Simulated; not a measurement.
# CaFe$_{2}$P$_{2}$: do energies and stresses tell the same story?

The calculation used an electronic-structure code, DFT PBE, scalar-relativistic, plane waves, PAW.

Plane waves to 420 eV, a k mesh through Γ of 14×14×14 on the computed 5-atom cell and Gaussian smearing (0.10 eV); no spin polarisation.

Relaxed cell: I4/mmm, a = 3.826 Å, b = 3.826 Å, c = 9.925 Å, α = 90.00°, β = 90.00°, γ = 90.00°, 5 atoms in the primitive cell. Whether it is the stable form of this composition wasn't checked.

Energies at zero smearing and pressures from the stress tensor, at volumes with shape and atoms relaxed:
```csv
V (Å³/atom),E − E(first) (meV/atom),P (GPa)
12.784,0.00,16.46
13.220,-36.59,10.65
13.656,-59.07,6.08
14.092,-70.68,2.65
14.528,-74.09,-0.01
14.964,-71.21,-2.03
15.399,-63.59,-3.27
15.980,-49.19,-4.89
```

**Question.** Check P = −dE/dV between neighbouring volumes, and get the bulk modulus from the pressures alone.

**Answer.** With 1 eV/Å³ = 160.2 GPa:
```csv
middle V (Å³/atom),−ΔE/ΔV (GPa),mean P (GPa)
13.002,13.451,13.554
13.438,8.263,8.362
13.874,4.270,4.363
14.310,1.254,1.320
14.746,-1.060,-1.021
15.181,-2.803,-2.653
15.690,-3.969,-4.082
```

The two differ by 0.15 GPa at most. The mean of two end pressures misses the average over a step by about ΔV² P″/12, up to 0.10 GPa here; with that taken off 0.16 GPa remains, from the smearing term (the stress is the derivative of the free energy), the finite cutoff, the mesh or the relaxation's tolerance. Around V = 14.528 Å³/atom, the two neighbours give B = −V ΔP/ΔV = 14.528 × 4.68 / 0.872 = 78.0 GPa, against B0 = 75.6 GPa from the Birch–Murnaghan fit of the energies, which describes these points poorly (B0' = 9.0).

A ferromagnetic start lost its moments in a first run, so spin was left out; other magnetic orders weren't tried.

Wall times with 5 atoms in the input, where recorded: PBE cell relaxation, 78 s; PBE fixed-volume relaxation (7 runs), 56 to 97 s each; PBE single point, 94 s. They ran on 2 threads of Arm Neoverse V1. Launch command: `dft run input.yaml --threads 2 --pin off --max-ram 5120MiB --backend cpu --events-out ev --progress --plain --runs-dir out`. Each time covers all that its run computed. The hosts were shared, and the program was a development build.
